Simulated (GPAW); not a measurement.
Here is a GPAW 26.7.0 calculation.

Contents of run.py:

```python
from ase.calculators.mixing import SumCalculator
from ase.filters import FrechetCellFilter
from ase.io import read, write
from ase.optimize import LBFGS
from dftd4.ase import DFTD4
from gpaw import GPAW, PW, setup_paths

setup_paths.insert(0, '.')

atoms = read('HfS2.cif')

calc = GPAW(mode=PW(600),
            xc='GGA_X_PW91+GGA_C_PW91',
            kpts={'size': (6, 6, 3), 'gamma': True},
            occupations={'name': 'fermi-dirac', 'width': 0.05},
            nbands=24,
            convergence={'density': 1e-05, 'energy': 1e-05},
            maxiter=150,
            txt='gpaw.txt')
atoms.calc = SumCalculator([calc, DFTD4(method='pw91')])
opt = LBFGS(FrechetCellFilter(atoms), trajectory='relax.traj', logfile='-')
done = opt.run(fmax=0.01, steps=40)
calc.write('gs.gpw')
write('result.traj', atoms)
print('Converged:', done)
print('Cell:', atoms.cell.cellpar().round(4))
print('Volume:', round(atoms.get_volume(), 4))
print(atoms.get_scaled_positions().round(5))
```

Contents of HfS2.cif:

```cif
data_HfS2
_cell_length_a 3.63966418
_cell_length_b 3.63966418
_cell_length_c 6.05556247
_cell_angle_alpha 90.00000000
_cell_angle_beta 90.00000000
_cell_angle_gamma 120.00000000
_space_group_name_H-M_alt 'P1'
_space_group_name_Hall 'P 1'
_space_group_IT_number 1
loop_
_space_group_symop_operation_xyz
'x,y,z'
loop_
_atom_site_label
_atom_site_type_symbol
_atom_site_symmetry_multiplicity
_atom_site_Wyckoff_symbol
_atom_site_fract_x
_atom_site_fract_y
_atom_site_fract_z
_atom_site_occupancy
Hf1 Hf 1 a 0.0000000000 0.0000000000 0.0000000000 1
S1 S 1 a 0.3333333333 0.6666666667 0.2360479500 1
S2 S 1 a 0.6666666667 0.3333333333 0.7639520500 1
```

Potentials or basis: PAW data sets generated in the run's folder for this functional, pw.

The run is started by

```bash
$ gpaw-setup -f GGA_X_PW91+GGA_C_PW91 Hf S
$ OMP_NUM_THREADS=1 python run.py
```

What does it give for the space group after relaxing (to 0.05 Å)?

P-3m1 (No. 164).

What does it give for the relaxed cell?

a = 3.628 Å, b = 3.628 Å, c = 5.890 Å, α = 90.00°, β = 90.00°, γ = 120.00°.

Estimate the relaxed volume.

22.38 Å³/atom.

Final structure:
```
CELL_PARAMETERS angstrom
3.62759 0.00000 0.00002
-1.81380 3.14159 -0.00002
0.00004 -0.00002 5.89024
ATOMIC_POSITIONS crystal
Hf 0.00000 0.00000 0.00000
S 0.33333 0.66667 0.24594
S 0.66667 0.33333 0.75406
```

Caveat: the real-space grid changes only in steps as the cell moves.

The PW91+D4 cell relaxation behind this (3 atoms in its input) took 5 min (wall time) on one thread of Arm Neoverse V2. The host was shared with other jobs.
